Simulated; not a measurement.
# CrB4 (Immm): equation of state

Aim: energy against volume of CrB4 in PBEsol, for its equilibrium volume and stiffness.

Program: an electronic-structure code. These are calculated values, not measurements. Logs are shortened: lines on timing, memory, paths and dates and some standing lists are left out, and cuts for length are marked.

### Step 1. The structure

It takes space group Immm (No. 71, orthorhombic). Conventional cell: a = 2.872 Å, b = 4.748 Å, c = 5.486 Å, α = 90.00°, β = 90.00°, γ = 90.00°. Cr (site symmetry mmm) has 12 B at 2.10 to 2.22 Å as nearest neighbours. Around B (site symmetry m) lie 4 B at 1.71 to 1.85 Å.

### Step 2. Single point, PBEsol, collinear spin, ferromagnetic start, 7.03 Å³/atom (volume scaled by 0.94)

Contents of input.yaml:

```yaml
crystal:
  lattice:
    - [-1.4065387142, 2.3256353807, 2.686808779]
    - [1.4065387142, -2.3256353807, 2.686808779]
    - [1.4065387142, 2.3256353807, -2.686808779]
  atoms:
    - { symbol: Cr, position: [0.0, 0.0, 0.0], spin: 3.0 }
    - { symbol: B, position: [0.5374, 0.3441, 0.1933] }
    - { symbol: B, position: [0.4626, 0.6559, 0.8067] }
    - { symbol: B, position: [0.8492, 0.6559, 0.1933] }
    - { symbol: B, position: [0.1508, 0.3441, 0.8067] }
hamiltonian:
  xc: pbesol
  pseudopotentials: { kind: paw }
magnetization:
  spin_polarized: true
kpoints:
  mp_grid: { grid: [11, 11, 11] }
scf:
  occupations: { method: fermi_dirac, width: 0.05 }
output:
  forces: true
  stress: true
  eigenvalues: true
```

Potentials or basis: built-in PAW.

The run is started by

```console
$ dft run input.yaml --threads 2 --pin off --max-ram 5632MiB --backend cpu --events-out ev --progress --plain --runs-dir out
```

Log:

```text
Warning: RAYON_NUM_THREADS=2 ignored (pool sized by the plan → 2); use --threads N
Engine: dft, x86_64-unknown-linux-gnu
Pseudopotentials: kind: paw
Pseudopotential: Cr, paw, valence charge 14, recommended cutoff 420 eV (normal), Cr.paw
Pseudopotential: B, paw, valence charge 3, recommended cutoff 420 eV (normal), B.paw
Functional definition: PBEsol
  exchange = pbesol_x
  correlation = pbesol_c
Crystal: 5 atoms, lattice volume = 35.155 Å³
Basis set: ecut = 420 eV, 687 PW (Γ), exchange–correlation on 54×54×54 points (8 copies of the dense FFT grid, shifted against one another)
Bands: 20, of which v1, the nominal top of the filled ones, is band 13 counted from 1 (12 counted from 0)
Symmetry: 8 space group operations
Space group: Immm (ITA 71), of the structure as read, at distance tolerance 3.3e-5 Å
Magnetic group: BNS 71.533 (UNI 631), of the structure as read, at distance tolerance 3.3e-5 Å
k-points: 216 of 1331
Non-local potential: Cr, projectors of the file, l = 0: 3, l = 1: 2, l = 2: 3, l = 3: 1
Non-local potential: B, projectors of the file, l = 0: 2, l = 1: 2, l = 2: 1
PAW form: soft (Blöchl's): semilocal exchange-correlation on the pseudo side does not see the compensation charge
PAW frozen core: Cr, regenerated for the run's functional, and the local potential with it (the file was generated under x = pbe(κ = 0.804, μ = 0.2195149727645171), c = pbe(β = 0.06672455060314922))
PAW frozen core: B, regenerated for the run's functional, and the local potential with it (the file was generated under x = pbe(κ = 0.804, μ = 0.2195149727645171), c = pbe(β = 0.06672455060314922))
PAW one-centre angular grid: Cr, 590 points (default); XC on 64 Gauss nodes
PAW one-centre angular grid: B, 110 points (default); XC on 64 Gauss nodes
Initial density: superposition of atomic densities (chi_scale 0.1, normalization cell)
Starting moments: Σ|m| = 3 μB on 1 of 5 sites
Initial wavefunctions: pseudopotential atomic-orbital guess
Functional: x = pbesol(κ = 0.804, μ = 0.12345679012345678), c = pbesol(β = 0.046)
SCF iter   1: F=—  HF=-3969.679895 eV  |F-HF|=—  |Δ(HF+E_count)|=         —  Δρ=2.47e-1 (↑2.47e-1 ↓6.27e-2)  dr2=2.65e1  dr2_m=5.29e0  M=0.085 μB ∫|m|=0.297 μB  β_m=0.30  ethr=3.10e-3  ⟨swp⟩=6.0  Hψ=39641  notcnv=0
Mixer restart at iter 1: flushing history
preconditioner: auto → Kerker (q_TF=auto, 2.595 Å⁻¹)  [metal: Δε(μ)=0.010 eV  Ē_g=11.545 eV  σ=0.050 eV  W_gap=0.05  n_scr=10 (ndim 8)  ℏωp=26.6 eV  f_vac=0.000  D(μ)=0.57/eV (n_scr^D=0)]
spin=Collinear: Kerker preconditioning applied to the charge; magnetization (m = ρ↑ − ρ↓) channel mixes plain (no charge-response kernel on spin).
SCF iter   2: F=—  HF=-3963.465000 eV  |F-HF|=—  |Δ(HF+E_count)|=    6.21e0  Δρ=1.40e-1 (↑1.40e-1 ↓6.02e-2)  dr2=6.07e0  dr2_m=2.67e0  M=0.085 μB ∫|m|=0.237 μB  β_m=0.47  ethr=3.10e-3  ⟨swp⟩=3.0  Hψ=21999  notcnv=0  defer=848
SCF iter   3: F=—  HF=-3960.990270 eV  |F-HF|=—  |Δ(HF+E_count)|=    2.47e0  Δρ=4.90e-2 (↑2.45e-2 ↓4.90e-2)  dr2=3.91e-1  dr2_m=3.44e-1  M=0.032 μB ∫|m|=0.121 μB  β_m=0.73  ethr=3.10e-3  ⟨swp⟩=3.2  Hψ=19768  notcnv=0  defer=870
SCF iter   4: F=—  HF=-3961.559956 eV  |F-HF|=—  |Δ(HF+E_count)|=   5.70e-1  Δρ=6.65e-3 (↑4.87e-3 ↓6.65e-3)  dr2=5.80e-2  dr2_m=4.22e-3  M=0.002 μB ∫|m|=0.031 μB  β_m=0.87  ethr=1.50e-3  ⟨swp⟩=2.7  Hψ=20110  notcnv=0  defer=809
SCF iter   5: F=—  HF=-3961.548715 eV  |F-HF|=—  |Δ(HF+E_count)|=   1.12e-2  Δρ=5.86e-3 (↑4.12e-3 ↓5.86e-3)  dr2=4.53e-2  dr2_m=2.72e-4  M=0.001 μB ∫|m|=0.006 μB  β_m=0.89  ethr=2.23e-4  ⟨swp⟩=2.0  Hψ=16210  notcnv=0  defer=813
SCF iter   6: F=—  HF=-3961.536047 eV  |F-HF|=—  |Δ(HF+E_count)|=   1.27e-2  Δρ=4.32e-3 (↑4.18e-3 ↓4.32e-3)  dr2=2.52e-2  dr2_m=1.82e-6  M=-0.000 μB ∫|m|=0.001 μB  β_m=0.94  ethr=1.74e-4  ⟨swp⟩=2.3  Hψ=16073  notcnv=0  defer=813
SCF iter   7: F=—  HF=-3961.537488 eV  |F-HF|=—  |Δ(HF+E_count)|=   1.44e-3  Δρ=1.53e-3 (↑1.53e-3 ↓1.27e-3)  dr2=2.50e-3  dr2_m=7.56e-6  M=0.000 μB ∫|m|=0.000 μB  β_m=0.97  ethr=9.70e-5  ⟨swp⟩=2.0  Hψ=14135  notcnv=0  defer=825
SCF iter   8: F=—  HF=-3961.537773 eV  |F-HF|=—  |Δ(HF+E_count)|=   2.84e-4  Δρ=4.87e-4 (↑4.87e-4 ↓4.39e-4)  dr2=3.05e-4  dr2_m=2.50e-7  M=0.000 μB ∫|m|=0.000 μB  β_m=0.99  ethr=9.60e-6  ⟨swp⟩=2.7  Hψ=14316  notcnv=0  defer=823
SCF iter   9: F=—  HF=-3961.537782 eV  |F-HF|=—  |Δ(HF+E_count)|=   9.63e-6  Δρ=5.64e-5 (↑5.64e-5 ↓4.82e-5)  dr2=3.36e-6  dr2_m=7.26e-9  M=0.000 μB ∫|m|=0.000 μB  β_m=0.99  ethr=1.17e-6  ⟨swp⟩=2.8  Hψ=13060  notcnv=0  defer=824
SCF iter  10: F=—  HF=-3961.537780 eV  |F-HF|=—  |Δ(HF+E_count)|=   2.17e-6  Δρ=1.08e-5 (↑1.08e-5 ↓1.07e-5)  dr2=2.43e-7  dr2_m=8.18e-12  M=-0.000 μB ∫|m|=0.000 μB  β_m=1.00  ethr=1.29e-8  ⟨swp⟩=2.9  Hψ=14208  notcnv=0  defer=824
SCF iter  11: F=—  HF=-3961.537780 eV  |F-HF|=—  |Δ(HF+E_count)|=  3.61e-10  Δρ=1.68e-6 (↑1.68e-6 ↓1.28e-6)  dr2=4.25e-9  dr2_m=1.69e-11  M=-0.000 μB ∫|m|=0.000 μB  β_m=1.00  ethr=9.35e-10  ⟨swp⟩=2.1  Hψ=10403  notcnv=0  defer=824
SCF iter  12: F=-3961.537780 eV  HF=-3961.537780 eV  |F-HF|=1.21e-9  |Δ(HF+E_count)|=  2.04e-10  Δρ=8.61e-7 (↑8.44e-7 ↓8.61e-7)  dr2=1.32e-9  dr2_m=4.06e-14  M=-0.000 μB ∫|m|=0.000 μB  ethr=1.63e-11  ⟨swp⟩=7.1  Hψ=34417  notcnv=0
SCF 1 converged in 12 iterations: F = -3961.537780 eV  dr2 = 1.32e-9
WARN: the starting moments were not kept: the SCF closed with an absolute magnetisation of 3.3e-7 μB, where they sum to 3 μB in size (1 site). That is at most 0.1 of that sum. Measured as dr2_m measures the in/out step, that magnetisation stands 3.1e-14 eV from none, at or under the dr2_threshold of 1.0e-7 eV: it is no larger than a step whose dr2_m would equal this threshold. The system may hold no moment; this SCF shows only that its start led to no more than that. To try another start: raise the starting moments (crystal.atoms[].spin, magnetization.per_species, magnetization.initial_magnetization, or on a non-collinear deck that types none of these the spinor_matrix: blocks that start its atoms; where the total moment is fixed, keep their sum and leave initial_magnetization as it is; typed ones take the place of any that the run laid by itself, positive ones on a crystal's lanthanoids without a Hubbard term where scf.initial_density.shell_occupations: [] is typed) or, if the notice of its spin-set hold's release reads "site moments contracting" or "site moments show no strong build", lengthen the hold (scf.mixing.spin_hold: { on: { confirm: 4 } }). Each may lead to a state that holds a moment. A second SCF, from the converged charge density, with the starting moments and any scf.initial_density.shell_occupations laid on it anew, would have followed, and was not run: the deck does not ask for one (magnetization.retry_lost_moments is false, the default). To let it run, set magnetization.retry_lost_moments: true and run the deck again, where that key's refused combinations let it; where memory then withholds it, that run's warning says so.
SCF converged after 12 iterations
Magnetization: -0.0000 μB (13.0000 up, 13.0000 down)
Absolute magnetization: 0.0000 μB (∫|ρ↑−ρ↓|, with the PAW one-centre terms)
Spin contamination: 0.0000 ħ² per cell (⟨S²⟩ above its minimum at these occupations)
Per-site moments (μB) at R_I (Å): [(-1.3779405119785816e-7, 0.8481258332411823), (2.3596423077886e-8, 0.691141256266065), (2.359642308901512e-8, 0.6911412562660652), (2.3596423062660775e-8, 0.691141256266065), (2.3596423105373904e-8, 0.6911412562660652)]
Free energy (F): -3961.537780 eV
Harris-Foulkes:  -3961.537780 eV  (|F-HF|=1.21e-9)
Internal energy: -3961.534414 eV  (E = F + TS)
E sigma→0 (E₀):  -3961.536097 eV
Entropy (-TS):   -0.003366 eV (-0.673 meV/atom)
Fermi energy:    14.536712 eV
--- Per-component energies (eV) ---
  E_band       = -124.161087
  E_kinetic    = 549.972931
  E_local      = -1749.397792  (includes V_loc(G=0)·N_el)
  E_nonlocal   = 126.455905
  E_hartree    = 768.547920
  E_xc         = -272.012464
  E_vxc        = -337.182088  (∫ρ·V_xc dr)
  E_paw        = -1469.972212  (= ΣΔE_a)
  E_vpaw       = -251.108043  (= ΣTr[D̂ρ^β])
  E_aug_tail   = 0.000294  (compensation charges beyond the density's cutoff)
  E_ewald      = -1915.347841
  E_core_change = 0.218843  (= ΣΔE_core)
  E_smearing   = -0.003366  (= −TS)
  E_closure    = 0.000000  (closes the sum)
  Σ components = -3961.537780   (vs F -3961.537780, Δ=0.00e0)
--- Forces (eV/Å), atoms counted from 1 ---
  atom   1  Cr     0.00000000     0.00000000     0.00000000
  atom   2  B      0.00000000     0.27864963    -0.40669274
  atom   3  B      0.00000000    -0.27864963     0.40669274
  atom   4  B      0.00000000     0.27864963     0.40669274
  atom   5  B      0.00000000    -0.27864963    -0.40669274
  max |Σ_I F_I| component: 0.00e0 eV/Å
--- Stress (GPa, compression-positive) ---
        3.919257       0.000000       0.000000
        0.000000      10.418691       0.000000
        0.000000       0.000000      20.290813
  P = ⅓ Tr σ = 11.5429 GPa (115.429 kbar)
--- Band table (eV; the first three rows and the last of 432) ---
  k-point 0 ↑: bands = ["-56.7597", "-28.2968", "-28.2863", "-28.2553", "-0.4305", "6.3105", "8.5409", "9.2750", "9.3097", "9.7774", "11.7842", "12.0623", "13.7047", "18.1183", "18.7466", "18.8626", "19.2953", "19.8364", "19.8559", "20.9148"]
  k-point 1 ↑: bands = ["-56.7580", "-28.2949", "-28.2851", "-28.2731", "-0.2516", "6.2731", "8.1097", "9.3972", "9.5239", "10.1910", "11.6492", "11.7456", "13.4847", "17.7707", "18.2831", "18.3485", "18.8246", "20.0480", "20.4460", "21.2996"]
  k-point 2 ↑: bands = ["-56.7533", "-28.3206", "-28.2900", "-28.2817", "0.2741", "6.2282", "7.4589", "9.6068", "10.1809", "10.6069", "10.9414", "11.1979", "13.0947", "16.8401", "17.4623", "18.1661", "18.2952", "20.2654", "21.4062", "21.6007"]
  k-point 215 ↓: bands = ["-56.7571", "-28.3053", "-28.3020", "-28.2773", "3.1700", "3.7413", "5.0873", "6.2540", "10.8343", "12.6453", "13.0469", "13.1917", "14.3818", "15.1880", "15.3171", "17.3381", "17.7158", "23.7754", "24.6914", "24.8261"]
```

Wall time 16 s (2 threads of Intel Xeon Platinum 8488C (Sapphire Rapids), shared host); peak memory 0.55 GiB.

Results:

* Free energy: -3961.5378 eV
* Pressure: 11.5 GPa
* Largest force: 0.493 eV/Å
* Band gap on the k mesh: none (metal or under the smearing width)
* Net moment: 0.00 μB per cell
* Absolute moment: 0.00 μB per cell

Caveat: the starting moments collapsed, and a magnetic state may lie lower; the pressure holds a Pulay correction of +0.3 GPa for the finite cutoff; the PAW data sets come from PBE, with cores solved anew for the run's functional, which leaves a small shift of forces and pressure; the starting moments weren't kept.

### Step 3. Single point, PBEsol, collinear spin, ferromagnetic start, 7.18 Å³/atom (volume scaled by 0.96)

Changes to input.yaml since step 2:

```diff
@@ -2,5 +2,5 @@
   lattice:
-    - [-1.4065387142, 2.3256353807, 2.686808779]
-    - [1.4065387142, -2.3256353807, 2.686808779]
-    - [1.4065387142, 2.3256353807, -2.686808779]
+    - [-1.4164442428, 2.3420136343, 2.705730591]
+    - [1.4164442428, -2.3420136343, 2.705730591]
+    - [1.4164442428, 2.3420136343, -2.705730591]
   atoms:
```

Potentials or basis: built-in PAW.

The run is started by

```console
$ dft run input.yaml --threads 2 --pin off --max-ram 5632MiB --backend cpu --events-out ev --progress --plain --runs-dir out
```

It took 16 s on 2 threads of Intel Xeon Platinum 8488C (Sapphire Rapids), shared host; peak memory 0.56 GiB.

Results (log left out):

```
Free energy            : -3961.5753 eV
Pressure               : 4.7 GPa
Largest force          : 0.490 eV/Å
Band gap on the k mesh : none (metal or under the smearing width)
Net moment             : 0.00 μB per cell
Absolute moment        : 0.00 μB per cell
```

Caveat: the starting moments collapsed, and a magnetic state may lie lower; the PAW data sets come from PBE, with cores solved anew for the run's functional, which leaves a small shift of forces and pressure; the starting moments weren't kept.

### Step 4. Single point, PBEsol, collinear spin, ferromagnetic start, 7.33 Å³/atom (volume scaled by 0.98)

Changes to input.yaml since step 3:

```diff
@@ -2,5 +2,5 @@
   lattice:
-    - [-1.4164442428, 2.3420136343, 2.705730591]
-    - [1.4164442428, -2.3420136343, 2.705730591]
-    - [1.4164442428, 2.3420136343, -2.705730591]
+    - [-1.4262131325, 2.3581659629, 2.7243913916]
+    - [1.4262131325, -2.3581659629, 2.7243913916]
+    - [1.4262131325, 2.3581659629, -2.7243913916]
   atoms:
```

The run is started by

```console
$ dft run input.yaml --threads 2 --pin off --max-ram 5632MiB --backend cpu --events-out ev --progress --plain --runs-dir out
```

It took 18 s on 2 threads of Intel Xeon Platinum 8488C (Sapphire Rapids), shared host; peak memory 0.56 GiB.

It converged, with:

* Free energy: -3961.5822 eV
* Pressure: -1.6 GPa
* Largest force: 0.485 eV/Å
* Band gap on the k mesh: none (metal or under the smearing width)
* Net moment: 0.00 μB per cell
* Absolute moment: 0.00 μB per cell

Caveat: the starting moments collapsed, and a magnetic state may lie lower; the PAW data sets come from PBE, with cores solved anew for the run's functional, which leaves a small shift of forces and pressure; the starting moments weren't kept.

### Step 5. Single point, PBEsol, collinear spin, ferromagnetic start, 7.48 Å³/atom

Changes to input.yaml since step 4:

```diff
@@ -2,5 +2,5 @@
   lattice:
-    - [-1.4262131325, 2.3581659629, 2.7243913916]
-    - [1.4262131325, -2.3581659629, 2.7243913916]
-    - [1.4262131325, 2.3581659629, -2.7243913916]
+    - [-1.43585, 2.3741, 2.7428]
+    - [1.43585, -2.3741, 2.7428]
+    - [1.43585, 2.3741, -2.7428]
   atoms:
```

The run is started by

```console
$ dft run input.yaml --threads 2 --pin off --max-ram 5632MiB --backend cpu --events-out ev --progress --plain --runs-dir out
```

Wall time 18 s (2 threads of Intel Xeon Platinum 8488C (Sapphire Rapids), shared host); peak memory 0.56 GiB.

Results (log left out):

```
Free energy            : -3961.5614 eV
Pressure               : -7.2 GPa
Largest force          : 0.480 eV/Å
Band gap on the k mesh : none (metal or under the smearing width)
Net moment             : 0.00 μB per cell
Absolute moment        : 0.00 μB per cell
```

Caveat: the starting moments collapsed, and a magnetic state may lie lower; the PAW data sets come from PBE, with cores solved anew for the run's functional, which leaves a small shift of forces and pressure; the starting moments weren't kept.

### Step 6. Single point, PBEsol, collinear spin, ferromagnetic start, 7.63 Å³/atom (volume scaled by 1.02)

Changes to input.yaml since step 5:

```diff
@@ -2,5 +2,5 @@
   lattice:
-    - [-1.43585, 2.3741, 2.7428]
-    - [1.43585, -2.3741, 2.7428]
-    - [1.43585, 2.3741, -2.7428]
+    - [-1.4453592175, 2.3898229748, 2.7609647678]
+    - [1.4453592175, -2.3898229748, 2.7609647678]
+    - [1.4453592175, 2.3898229748, -2.7609647678]
   atoms:
```

Potentials or basis: built-in PAW.

The run is started by

```console
$ dft run input.yaml --threads 2 --pin off --max-ram 5632MiB --backend cpu --events-out ev --progress --plain --runs-dir out
```

Run time: 19 s. Hardware: 2 threads of Intel Xeon Platinum 8488C (Sapphire Rapids), shared host; peak memory 0.57 GiB.

The run converged. Its results:

* Free energy: -3961.5154 eV
* Pressure: -12.4 GPa
* Largest force: 0.474 eV/Å
* Band gap on the k mesh: none (metal or under the smearing width)
* Net moment: 0.00 μB per cell
* Absolute moment: 0.00 μB per cell

Caveat: the starting moments collapsed, and a magnetic state may lie lower; the PAW data sets come from PBE, with cores solved anew for the run's functional, which leaves a small shift of forces and pressure; the starting moments weren't kept.

### Step 7. Single point, PBEsol, collinear spin, ferromagnetic start, 7.78 Å³/atom (volume scaled by 1.04)

Changes to input.yaml since step 6:

```diff
@@ -2,5 +2,5 @@
   lattice:
-    - [-1.4453592175, 2.3898229748, 2.7609647678]
-    - [1.4453592175, -2.3898229748, 2.7609647678]
-    - [1.4453592175, 2.3898229748, -2.7609647678]
+    - [-1.45474493, 2.4053417406, 2.7788936128]
+    - [1.45474493, -2.4053417406, 2.7788936128]
+    - [1.45474493, 2.4053417406, -2.7788936128]
   atoms:
@@ -24 +24,5 @@
   eigenvalues: true
+  write_density: true
+  write_potential: true
+  elf: true
+  volumetric_format: npy
```

The run is started by

```console
$ dft run input.yaml --threads 2 --pin off --max-ram 5632MiB --backend cpu --events-out ev --progress --plain --runs-dir out
```

It took 20 s on 2 threads of Intel Xeon Platinum 8488C (Sapphire Rapids), shared host; peak memory 0.58 GiB.

The run converged. Its results:

```
Free energy            : -3961.4467 eV
Pressure               : -17.0 GPa
Largest force          : 0.467 eV/Å
Band gap on the k mesh : none (metal or under the smearing width)
Net moment             : 0.00 μB per cell
Absolute moment        : 0.00 μB per cell
```

Caveat: the starting moments collapsed, and a magnetic state may lie lower; the PAW data sets come from PBE, with cores solved anew for the run's functional, which leaves a small shift of forces and pressure; the starting moments weren't kept.

### Step 8. Single point, PBEsol, collinear spin, ferromagnetic start, 7.93 Å³/atom (volume scaled by 1.06)

Changes to input.yaml since step 7:

```diff
@@ -2,5 +2,5 @@
   lattice:
-    - [-1.45474493, 2.4053417406, 2.7788936128]
-    - [1.45474493, -2.4053417406, 2.7788936128]
-    - [1.45474493, 2.4053417406, -2.7788936128]
+    - [-1.4640110711, 2.4206628017, 2.7965940493]
+    - [1.4640110711, -2.4206628017, 2.7965940493]
+    - [1.4640110711, 2.4206628017, -2.7965940493]
   atoms:
@@ -24,5 +24 @@
   eigenvalues: true
-  write_density: true
-  write_potential: true
-  elf: true
-  volumetric_format: npy
```

The run is started by

```console
$ dft run input.yaml --threads 2 --pin off --max-ram 5632MiB --backend cpu --events-out ev --progress --plain --runs-dir out
```

Wall time 20 s (2 threads of Intel Xeon Platinum 8488C (Sapphire Rapids), shared host); peak memory 0.57 GiB.

It converged, with:

- Free energy: -3961.3572 eV
- Pressure: -21.2 GPa
- Largest force: 0.460 eV/Å
- Band gap on the k mesh: none (metal or under the smearing width)
- Net moment: 0.00 μB per cell
- Absolute moment: 0.00 μB per cell

Caveat: the starting moments collapsed, and a magnetic state may lie lower; the PAW data sets come from PBE, with cores solved anew for the run's functional, which leaves a small shift of forces and pressure; the starting moments weren't kept.

### Step 9. Equation of state, PBEsol, collinear spin, ferromagnetic start

Potentials or basis: built-in PAW.

This step only gathers the single runs of the series.

Results:

* Equilibrium volume: 7.29 Å³/atom
* Bulk modulus at fixed shape and positions: 297 GPa
* Pressure derivative of the bulk modulus: 3.8

Energy against volume, from the lowest point:
```tsv
volume (Å³/atom)	energy (meV/atom)
7.031	8.89
7.181	1.38
7.330	0.00
7.480	4.16
7.629	13.36
7.779	27.12
7.929	45.02
```

Caveat: the cell was scaled at fixed shape and fractional positions, which overstates the stiffness of a crystal with free parameters, most of all of layers and chains.
